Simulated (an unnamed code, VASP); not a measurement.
AlGa2As3 in VASP and in the unnamed code

File INCAR:

```
SYSTEM = AlGa2As3
  PREC = Accurate
  ENCUT = 600
  EDIFF = 1E-6
  ISMEAR = 0
  SIGMA = 0.1
  LREAL = .False.
  LASPH = .True.
  NELM = 100
  ALGO = Normal
  ISIF = 3
  LWAVE = .False.
  LCHARG = .False.
  GGA = PE
  IBRION = 2
  NSW = 65
  EDIFFG = -0.01
```

KPOINTS

```
regular mesh
0
Gamma
  12 12 4
  0 0 0
```

The input POSCAR:

```
AlGa2As3
1.0
    4.0583858234      0.0000000000      0.0000000000
   -2.0291929117      3.5146652214      0.0000000000
    0.0000000000      0.0000000000      9.9409744466
Al As Ga
1 3 2
Direct
    0.0000000000      0.0000000000      0.0000000000
    0.6666666667      0.3333333333      0.4166666667
    0.3333333333      0.6666666667      0.0833333333
    0.0000000000      0.0000000000      0.7500000000
    0.3333333333      0.6666666667      0.3333333333
    0.6666666667      0.3333333333      0.6666666667
```

Input for the unnamed code:

```yaml
crystal:
  lattice:
    - [4.0583858234, 0.0, 0.0]
    - [-2.0291929117, 3.5146652214, 0.0]
    - [0.0, 0.0, 9.9409744466]
  atoms:
    - { symbol: Al, position: [0.0, 0.0, 0.0] }
    - { symbol: As, position: [0.6666666667, 0.3333333333, 0.4166666667] }
    - { symbol: As, position: [0.3333333333, 0.6666666667, 0.0833333333] }
    - { symbol: Ga, position: [0.3333333333, 0.6666666667, 0.3333333333] }
    - { symbol: Ga, position: [0.6666666667, 0.3333333333, 0.6666666667] }
    - { symbol: As, position: [0.0, 0.0, 0.75] }
basis:
  ecutwfc: 420
kpoints:
  mp_grid: { grid: [12, 12, 4] }
hamiltonian:
  xc: pbe
scf:
  occupations: { method: gaussian, width: 0.1 }
output:
  forces: true
  stress: true
  eigenvalues: true
  populations: true
relax:
  adjacent_minimum: "off"
  f_tol: 0.01
  max_steps: 45
  cell: { stress_tol: 0.05 }
```

Alike in both runs: task relaxation of cell and atoms; functional PBE; k mesh 12 × 12 × 4; occupations gaussian, width 0.1 eV; no spin polarisation.

```csv
,VASP,unnamed code
version,VASP 6.6.1,unnamed code
potentials or method,"VASP PAW PBE potentials, release 64 (Al, As, Ga_d)","scalar-relativistic, plane waves, PAW"
plane-wave cutoff (eV),600,420
valence electrons in the cell,44,74
```

```tsv
	VASP	unnamed code	unnamed code less VASP
gap on the k mesh at the Fermi level, each at its own relaxed structure (eV)	0.52	0.53	+0.015
relaxed volume (Å³/atom)	23.70	23.64	-0.061
relaxed cell length with the largest relative difference (Å)	9.949	9.940	-0.0090
```

The two sets of potentials don't hold the same shells in valence.

As with any semilocal functional, this PBE gap is likely too small.

Cost of the runs:

|  | VASP | unnamed code |
| --- | --- | --- |
| wall time | not given | 157 s |
| run on | 1 core | 2 threads |
| processor | Intel Xeon 6975P-C (Granite Rapids) | Arm Neoverse N1 |
| launch command | `mpirun -np 1 vasp_std > vasp.out` | `dft run input.yaml --threads 2 --pin off --max-ram 5120MiB --backend cpu --events-out ev --progress --plain --runs-dir out` |

Each time is that of a single run on a shared host, so it is rough. The unnamed code's time covers its whole relaxation, of 4 steps. The unnamed code was a development build. These times show the scale of the cost.
